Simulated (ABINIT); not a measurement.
# NbC (Niobocarbide) (Fm-3m) in ABINIT: equation of state

Aim: energy against volume of NbC (Niobocarbide) in PBE, for its equilibrium volume and stiffness.

All numbers are computed with ABINIT 10.8.3 (patched build); they aren't measurements. Logs are shortened: lines on timing, memory, paths and dates and some standing lists are left out, and cuts for length are marked. The log counts tension as positive stress, the text compression.

## 1. The structure

It takes space group Fm-3m (No. 225, cubic). The conventional cell has a = 4.469 Å, b = 4.469 Å, c = 4.469 Å, α = 90.00°, β = 90.00°, γ = 90.00°. Nb (site symmetry m-3m) is surrounded by 6 C at 2.23 Å. C (site symmetry m-3m) has 6 Nb at 2.23 Å as nearest neighbours.

## 2. Equation of state, PBE

run.abi

```
# Datasets: one volume each
ndtset 7
getwfk -1
scalecart1 3*0.9795861087
scalecart2 3*0.9864848297
scalecart3 3*0.9932883884
scalecart4 3*1.0000000000
scalecart5 3*1.0066227096
scalecart6 3*1.0131594038
scalecart7 3*1.0196128224

# Pseudopotentials
pp_dirpath "./"
pseudos "Nb.GGA_PBE-JTH.xml, C.GGA_PBE-JTH.xml"

# Structure
acell 3*1.0 Angstrom
rprim
     0.0000000000     2.2345500000     2.2345500000
     2.2345500000     0.0000000000     2.2345500000
     2.2345500000     2.2345500000     0.0000000000
ntypat 2
znucl 41 6
natom 2
typat 1 2
xred
     0.0000000000     0.0000000000     0.0000000000
     0.5000000000     0.5000000000     0.5000000000

# Plane-wave basis
ecut 19.0
pawecutdg 38.0

# k points
kptopt 1
ngkpt 10 10 10
nshiftk 1
shiftk 0.0 0.0 0.0

# Exchange and correlation
ixc 11

# Bands and occupations
nband 13
occopt 3
tsmear 0.05 eV

# SCF cycle
nstep 100
tolvrs 1.0e-9

# Output
iomode 3
prtwf 1
prtden 0
prteig 0
prtebands 0
enunit 1
```

Potentials or basis: JTH PAW PBE v2.0.

Run with:

```bash
abinit run.abi > log 2>&1
```

run.abo:

```text
.Version 10.8.3 of ABINIT
 DATASET    1 : space group Fm -3 m (#225); Bravais cF (face-center cubic)
================================================================================
 Values of the parameters that define the memory need for DATASET  1.
     intxc =       0    ionmov =       0      iscf =      17    lmnmax =      18
     lnmax =       6     mgfft =      24  mpssoang =       3    mqgrid =    3001
     natom =       2  nloc_mem =       2    nspden =       1   nspinor =       1
    nsppol =       1      nsym =      48    n1xccc =       1    ntypat =       2
    occopt =       3   xclevel =       2
       mpw =         571          nfft =       13824          nkpt =          47
 PAW method is used; the additional fine FFT grid is defined by:
   mgfftf=        36    nfftf =     46656
================================================================================
================================================================================
[... 71 lines left out ...]
 DATASET    7 : space group Fm -3 m (#225); Bravais cF (face-center cubic)
================================================================================
 Values of the parameters that define the memory need for DATASET  7.
     intxc =       0    ionmov =       0      iscf =      17    lmnmax =      18
     lnmax =       6     mgfft =      24  mpssoang =       3    mqgrid =    3001
     natom =       2  nloc_mem =       2    nspden =       1   nspinor =       1
    nsppol =       1      nsym =      48    n1xccc =       1    ntypat =       2
    occopt =       3   xclevel =       2
       mpw =         643          nfft =       13824          nkpt =          47
 PAW method is used; the additional fine FFT grid is defined by:
   mgfftf=        36    nfftf =     46656
================================================================================
================================================================================

--------------------------------------------------------------------------------
------------- Echo of variables that govern the present computation ------------
--------------------------------------------------------------------------------
 -outvars: echo values of preprocessed input variables --------
            acell      1.8897261259E+00  1.8897261259E+00  1.8897261259E+00 Bohr
              amu      9.29063800E+01  1.20110000E+01
             ecut      1.90000000E+01 Hartree
           enunit           1
           getwfk          -1
              ixc          11
           jdtset        1    2    3    4    5    6    7
         kptrlatt       10    0    0      0   10    0      0    0   10
          kptrlen1     5.84987465E+01
          kptrlen2     5.89107230E+01
          kptrlen3     5.93170167E+01
          kptrlen4     5.97178195E+01
          kptrlen5     6.01133133E+01
          kptrlen6     6.05036704E+01
          kptrlen7     6.08890545E+01
            natom           2
            nband          13
           ndtset           7
            ngfft          24      24      24
          ngfftdg          36      36      36
             nkpt          47
            nstep         100
             nsym          48
           ntypat           2
           occopt           3
        pawecutdg      3.80000000E+01 Hartree
         pawxcdev           0
           prtden           0
        prtebands           0
           prteig           0
            rprim1     0.0000000000E+00  2.1889341392E+00  2.1889341392E+00
                       2.1889341392E+00  0.0000000000E+00  2.1889341392E+00
                       2.1889341392E+00  2.1889341392E+00  0.0000000000E+00
            rprim2     0.0000000000E+00  2.2043496762E+00  2.2043496762E+00
                       2.2043496762E+00  0.0000000000E+00  2.2043496762E+00
                       2.2043496762E+00  2.2043496762E+00  0.0000000000E+00
            rprim3     0.0000000000E+00  2.2195525683E+00  2.2195525683E+00
                       2.2195525683E+00  0.0000000000E+00  2.2195525683E+00
                       2.2195525683E+00  2.2195525683E+00  0.0000000000E+00
            rprim4     0.0000000000E+00  2.2345500000E+00  2.2345500000E+00
                       2.2345500000E+00  0.0000000000E+00  2.2345500000E+00
                       2.2345500000E+00  2.2345500000E+00  0.0000000000E+00
            rprim5     0.0000000000E+00  2.2493487757E+00  2.2493487757E+00
                       2.2493487757E+00  0.0000000000E+00  2.2493487757E+00
[... 14 lines left out ...]
           xangst2     0.0000000000E+00  0.0000000000E+00  0.0000000000E+00
                       2.2043496762E+00  2.2043496762E+00  2.2043496762E+00
           xangst3     0.0000000000E+00  0.0000000000E+00  0.0000000000E+00
                       2.2195525683E+00  2.2195525683E+00  2.2195525683E+00
           xangst4     0.0000000000E+00  0.0000000000E+00  0.0000000000E+00
                       2.2345500000E+00  2.2345500000E+00  2.2345500000E+00
           xangst5     0.0000000000E+00  0.0000000000E+00  0.0000000000E+00
                       2.2493487757E+00  2.2493487757E+00  2.2493487757E+00
           xangst6     0.0000000000E+00  0.0000000000E+00  0.0000000000E+00
                       2.2639553458E+00  2.2639553458E+00  2.2639553458E+00
           xangst7     0.0000000000E+00  0.0000000000E+00  0.0000000000E+00
                       2.2783758323E+00  2.2783758323E+00  2.2783758323E+00
            xcart1     0.0000000000E+00  0.0000000000E+00  0.0000000000E+00
                       4.1364860307E+00  4.1364860307E+00  4.1364860307E+00
            xcart2     0.0000000000E+00  0.0000000000E+00  0.0000000000E+00
                       4.1656171738E+00  4.1656171738E+00  4.1656171738E+00
            xcart3     0.0000000000E+00  0.0000000000E+00  0.0000000000E+00
                       4.1943464761E+00  4.1943464761E+00  4.1943464761E+00
            xcart4     0.0000000000E+00  0.0000000000E+00  0.0000000000E+00
                       4.2226875146E+00  4.2226875146E+00  4.2226875146E+00
            xcart5     0.0000000000E+00  0.0000000000E+00  0.0000000000E+00
                       4.2506531478E+00  4.2506531478E+00  4.2506531478E+00
            xcart6     0.0000000000E+00  0.0000000000E+00  0.0000000000E+00
                       4.2782555648E+00  4.2782555648E+00  4.2782555648E+00
            xcart7     0.0000000000E+00  0.0000000000E+00  0.0000000000E+00
                       4.3055063349E+00  4.3055063349E+00  4.3055063349E+00
             xred      0.0000000000E+00  0.0000000000E+00  0.0000000000E+00
                       5.0000000000E-01  5.0000000000E-01  5.0000000000E-01
            znucl       41.00000    6.00000

================================================================================

 chkinp: Checking input parameters for consistency, jdtset=   1.

 chkinp: Checking input parameters for consistency, jdtset=   2.
[... 40 lines left out ...]
 getcut: wavevector=  0.0000  0.0000  0.0000  ngfft=  36  36  36
         ecut(hartree)=     38.000   => boxcut(ratio)=   2.21768

 getcut : COMMENT -
  Note that boxcut > 2.2 ; recall that boxcut=Gcut(box)/Gcut(sphere) = 2
  is sufficient for exact treatment of convolution.
  Such a large boxcut is a waste : you could raise ecut
  e.g. ecut=   46.722023 Hartrees makes boxcut=2

--- Pseudopotential description ------------------------------------------------
- pspini: atom type   1  psp file is ./Nb.GGA_PBE-JTH.xml
 Pseudopotential format is: paw10
 basis_size (lnmax)=  6 (lmn_size= 18), orbitals=   0   0   1   1   2   2
 Spheres core radius: rc_sph= 2.22094190
 Shapefunction is BESSEL type: shapef(r,l)=aa(1,l)*jl(q(1,l)*r)+aa(2,l)*jl(q(2,l)*r)
 Radius for shape functions =  1.90969629
 Compensation charge density is not taken into account in XC energy/potential

- pspini: atom type   2  psp file is ./C.GGA_PBE-JTH.xml
 Pseudopotential format is: paw10
 basis_size (lnmax)=  4 (lmn_size=  8), orbitals=   0   0   1   1
 Spheres core radius: rc_sph= 1.50736703
 Shapefunction is SIN type: shapef(r)=[sin(pi*r/rshp)/(pi*r/rshp)]**2
 Radius for shape functions =  1.30052589
 Compensation charge density is not taken into account in XC energy/potential

   3.40575886E+02                                ecore*ucvol(ha*bohr**3)
--------------------------------------------------------------------------------

[... 177 lines left out ...]
 getcut: wavevector=  0.0000  0.0000  0.0000  ngfft=  36  36  36
         ecut(hartree)=     38.000   => boxcut(ratio)=   2.20217

 getcut : COMMENT -
  Note that boxcut > 2.2 ; recall that boxcut=Gcut(box)/Gcut(sphere) = 2
  is sufficient for exact treatment of convolution.
  Such a large boxcut is a waste : you could raise ecut
  e.g. ecut=   46.070832 Hartrees makes boxcut=2

--------------------------------------------------------------------------------

-inwffil : will read wavefunctions from disk file runo_DS1_WFK.nc

================================================================================
[... 1043 lines left out ...]
-Cartesian components of stress tensor (GPa)         [Pressure= -1.3485E+01 GPa]
- sigma(1 1)=  1.34849208E+01  sigma(3 2)=  0.00000000E+00
- sigma(2 2)=  1.34849208E+01  sigma(3 1)=  0.00000000E+00
- sigma(3 3)=  1.34849208E+01  sigma(2 1)=  0.00000000E+00

== END DATASET(S) ==============================================================
================================================================================

 -outvars: echo values of variables after computation  --------
            acell      1.8897261259E+00  1.8897261259E+00  1.8897261259E+00 Bohr
           etotal1    -6.3314225757E+01
           etotal2    -6.3316353451E+01
           etotal3    -6.3317698810E+01
           etotal4    -6.3318325853E+01
           etotal5    -6.3318315230E+01
           etotal6    -6.3317727086E+01
           etotal7    -6.3316614492E+01
            fcart1    -0.0000000000E+00 -0.0000000000E+00 -0.0000000000E+00
                      -0.0000000000E+00 -0.0000000000E+00 -0.0000000000E+00
            fcart2    -0.0000000000E+00 -0.0000000000E+00 -0.0000000000E+00
                      -0.0000000000E+00 -0.0000000000E+00 -0.0000000000E+00
            fcart3    -0.0000000000E+00 -0.0000000000E+00 -0.0000000000E+00
                      -0.0000000000E+00 -0.0000000000E+00 -0.0000000000E+00
            fcart4    -0.0000000000E+00 -0.0000000000E+00 -0.0000000000E+00
                      -0.0000000000E+00 -0.0000000000E+00 -0.0000000000E+00
            fcart5    -0.0000000000E+00 -0.0000000000E+00 -0.0000000000E+00
                      -0.0000000000E+00 -0.0000000000E+00 -0.0000000000E+00
[... 38 lines left out ...]
                       0.0000000000E+00  0.0000000000E+00  0.0000000000E+00
           xangst1     0.0000000000E+00  0.0000000000E+00  0.0000000000E+00
                       2.1889341392E+00  2.1889341392E+00  2.1889341392E+00
           xangst2     0.0000000000E+00  0.0000000000E+00  0.0000000000E+00
                       2.2043496762E+00  2.2043496762E+00  2.2043496762E+00
           xangst3     0.0000000000E+00  0.0000000000E+00  0.0000000000E+00
                       2.2195525683E+00  2.2195525683E+00  2.2195525683E+00
           xangst4     0.0000000000E+00  0.0000000000E+00  0.0000000000E+00
                       2.2345500000E+00  2.2345500000E+00  2.2345500000E+00
           xangst5     0.0000000000E+00  0.0000000000E+00  0.0000000000E+00
                       2.2493487757E+00  2.2493487757E+00  2.2493487757E+00
           xangst6     0.0000000000E+00  0.0000000000E+00  0.0000000000E+00
                       2.2639553458E+00  2.2639553458E+00  2.2639553458E+00
           xangst7     0.0000000000E+00  0.0000000000E+00  0.0000000000E+00
                       2.2783758323E+00  2.2783758323E+00  2.2783758323E+00
             xred      0.0000000000E+00  0.0000000000E+00  0.0000000000E+00
                       5.0000000000E-01  5.0000000000E-01  5.0000000000E-01
 Calculation completed.
```

Run time: 82 s. Hardware: 1 thread of Arm Neoverse V1, shared host; peak memory 0.14 GiB.

What came out:

```yaml
Equilibrium_volume: 11.26 Å³/atom
Bulk_modulus: 301 GPa
Pressure_derivative_of_the_bulk_modulus: 4.2
```

Energy against volume, from the lowest point:
| volume (Å³/atom) | energy (meV/atom) |
| --- | --- |
| 10.488 | 55.78 |
| 10.711 | 26.84 |
| 10.934 | 8.53 |
| 11.158 | 0.00 |
| 11.381 | 0.14 |
| 11.604 | 8.15 |
| 11.827 | 23.28 |

Caveat: pressures at fixed basis lie under the slope of the energies. Zero-point motion and thermal expansion aren't in these numbers.
